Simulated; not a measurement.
Cs₃BiSe₃: ²⁰⁹Bi NMR of the central transition

Cell: a computed structure from the Materials Project (it need not be an observed phase).

Space group P2_13 (No. 198); a = 10.7308 Å.

```
site  Wyckoff  site symmetry       x       y       z
 Cs1       4a            .3.  0.1798  0.6798  0.8202
 Cs2       4a            .3.  0.3115  0.6885  0.1885
 Cs3       4a            .3.  0.9299  0.4299  0.0701
  Bi       4a            .3.  0.5286  0.4714  0.9714
  Se      12b              1  0.2920  0.3969  0.9961
```

One atom of each set is listed.

Level of theory: DFT, PBE, plane waves and PAW, scalar-relativistic, 420 eV cutoff, Γ-centred 3×3×3 k-points, Fermi–Dirac smearing 0.02 eV.

²⁰⁹Bi has I = 9/2 and Q = -516.0 mb (Pyykkö 2018); at 16.4 T its Larmor frequency is ν₀ = 114.2 MHz (from the bare nuclear moment; shielding lowers the observed one by a per cent or two). Only the quadrupole interaction is simulated: positions count from each site's isotropic chemical shift, and shift anisotropy, dipolar and J coupling are left out.

Problem. Simulate the second-order pattern (static powder, Gaussian broadening 300 kHz) of site Bi (3 Se at 2.68 Å).

Solution. The calculation gives C_Q = 330 MHz and η = 0.00, so ν_Q = 13.8 MHz and the centre of gravity lies at -11612 ppm (-1326 kHz).

offset (kHz), height and a bar:
```
  -4805.0          2 
  -4471.3         82 ########################
  -4137.5        100 ##############################
  -3803.7         63 ###################
  -3470.0         51 ###############
  -3136.2         44 #############
  -2802.5         40 ############
  -2468.7         38 ###########
  -2134.9         36 ##########
  -1801.2         35 ##########
  -1467.4         33 ##########
  -1133.7         33 ##########
   -799.9         32 #########
   -466.1         32 #########
   -132.4         31 #########
    201.4         26 #######
    535.1         27 ########
    868.9         29 ########
   1202.7         31 #########
   1536.4         36 ##########
   1870.2         44 #############
   2203.9         71 #####################
   2537.7         58 #################
   2871.5          2
```

An axis of threefold or higher order runs through Bi, so V_zz lies along it and η is zero.

Spin–orbit coupling is left out, which by the program's warning shifts gradients at and beside Bi by some per cent, and by up to a factor of two. Newer work puts Q(²⁰⁹Bi) near −420 mb, which would lower these couplings by about a fifth.

Hardware: 1 thread of Arm Neoverse V2 (aarch64; 8 cores open to the job, memory cap 3.0 GiB, no GPU), a shared host with a load of 0.7 a core. Wall time 3.2 min, CPU time 3.2 min, peak memory 2 GiB.
